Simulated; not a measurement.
Compressing CsPbF3

Method: DFT PBE, scalar-relativistic, plane waves, PAW. (420 eV cutoff, 6×6×6 k-mesh, Gaussian smearing of 0.02 eV, no spin polarisation)

The relaxed crystal:

```yaml
crystal:
  lattice:
    - [4.90539, 0.00000, 0.00000]
    - [0.00000, 4.90539, 0.00000]
    - [0.00000, 0.00000, 4.90539]
  atoms:
    - { symbol: Cs, position: [0.50000, 0.50000, 0.50000] }
    - { symbol: Pb, position: [0.00000, 0.00000, 0.00000] }
    - { symbol: F, position: [0.50000, 0.00000, 0.00000] }
    - { symbol: F, position: [0.00000, 0.50000, 0.00000] }
    - { symbol: F, position: [0.00000, 0.00000, 0.50000] }
```

Cell and atoms are relaxed at each pressure within the symmetry of the start, at zero temperature, so transitions that lower the symmetry aren't seen. The k-mesh given is that at zero pressure and may differ at others. Gaps are Kohn–Sham gaps over the whole zone.

Spin-orbit coupling is left out, which matters for the bands and energies of heavy elements.

Give the structure at 8 GPa.

```yaml
crystal:
  lattice:
    - [4.67372, 0.00000, 0.00000]
    - [0.00000, 4.67372, 0.00000]
    - [0.00000, 0.00000, 4.67372]
  atoms:
    - { symbol: Cs, position: [0.50000, 0.50000, 0.50000] }
    - { symbol: Pb, position: [0.00000, 0.00000, 0.00000] }
    - { symbol: F, position: [0.50000, 0.00000, 0.00000] }
    - { symbol: F, position: [0.00000, 0.50000, 0.00000] }
    - { symbol: F, position: [0.00000, 0.00000, 0.50000] }
```
The structure is cubic, space group Pm-3m (No. 221). Conventional cell: a = 4.674 Å, b = 4.674 Å, c = 4.674 Å, α = 90.00°, β = 90.00°, γ = 90.00°. Cs (site symmetry m-3m) is surrounded by 12 F at 3.30 Å. Around Pb (site symmetry m-3m) lie 6 F at 2.34 Å. Around F (site symmetry 4/mmm) lie 2 Pb at 2.34 Å.

Symmetry holds off the tilts and polar distortions that many cubic perovskites undergo.

Timing: 12 of the runs behind this (inputs of 5 atoms) needed 6.6 to 29 s of wall time each (median 9.5 s), on one thread of Arm Neoverse V1. Among them: PBE cell relaxation, 10 s. Launch command: `dft run input.yaml --threads 1 --pin off --max-ram 2560MiB --backend cpu --events-out ev --progress --plain --runs-dir out`. The hosts were shared, and the program was a development build.
